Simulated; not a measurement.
**Ta₂C (P-3m1), comparing deformations**

Level of theory: DFT PBEsol, scalar-relativistic, plane waves, PAW. Cutoff 420 eV, Γ-centred 18×18×10 k-points, Gaussian smearing of 0.15 eV. Spin–orbit coupling is left out, which can shift energies with elements as heavy as these. No spin polarisation. Energies are free energies at this smearing, counted from the undisturbed cell; pressure is positive in compression.

Reference structure (relaxed at this level):

```
CELL_PARAMETERS angstrom
3.09530 0.00000 0.00000
-1.54765 2.68061 0.00000
0.00000 0.00000 4.92108
ATOMIC_POSITIONS crystal
Ta 0.33333 0.66667 0.25288
Ta 0.66667 0.33333 0.74712
C 0.00000 0.00000 0.00000
```

The cell is strained by ε times a Voigt pattern (xx, yy, zz, yz, xz, xy; engineering shear) with fractional coordinates fixed. τ = (1/V0) dE/dε comes from the stress tensor. Of each scan, only the three points used here are listed.

| pattern | ε | τ (GPa) |
| --- | --- | --- |
| (1, 0, 0, 0, 0, 0) | -0.0150 | -7.98 |
| (1, 0, 0, 0, 0, 0) | 0.0000 | 0.03 |
| (1, 0, 0, 0, 0, 0) | 0.0150 | 7.27 |
| (1, 1, 0, 0, 0, 0) | -0.0250 | -37.92 |
| (1, 1, 0, 0, 0, 0) | 0.0000 | 0.05 |
| (1, 1, 0, 0, 0, 0) | 0.0250 | 31.43 |
| (0, 0, 1, 0, 0, 0) | -0.0250 | -14.83 |
| (0, 0, 1, 0, 0, 0) | 0.0000 | -0.07 |
| (0, 0, 1, 0, 0, 0) | 0.0250 | 12.87 |

Question: Which constants do the scans give, and which deformation costs least for the same size of strain tensor?

Answer: The slope dτ/dε at zero (parabola through three points) is pᵀCp: (1, 0, 0, 0, 0, 0) gives C11 = 509 GPa; (1, 1, 0, 0, 0, 0) gives C11 + C22 + 2 C12 = 1387 GPa; (0, 0, 1, 0, 0, 0) gives C33 = 554 GPa. The size of the strain tensor, ε:ε, is ε² times 1.0, 2.0, 1.0. Per unit of it the stiffnesses are 509, 694, 554 GPa, so (1, 0, 0, 0, 0, 0) is the softest of these: at ε:ε = (1 %)² the quadratic term costs 2.16 meV/atom against 2.95 for the stiffest. These are clamped-ion values.

Forces appear on the atoms along this scan, and letting them relax would lower the energy and soften the response. In a metal these slopes depend on the k mesh and the smearing.

Timing: 34 of the runs behind this (PBEsol single point; inputs of 3 atoms) took 1.5 to 26 s of wall time each (median 2.2 s), on 1 to 2 threads of AMD EPYC 9R45 (Zen 5) or Intel Xeon Platinum 8488C (Sapphire Rapids). Launch command of the longest: `dft run input.yaml --threads 1 --pin off --max-ram 2560MiB --backend cpu --events-out ev --progress --plain --runs-dir out`. The hosts were shared, so the times are rough. The program was a development build.
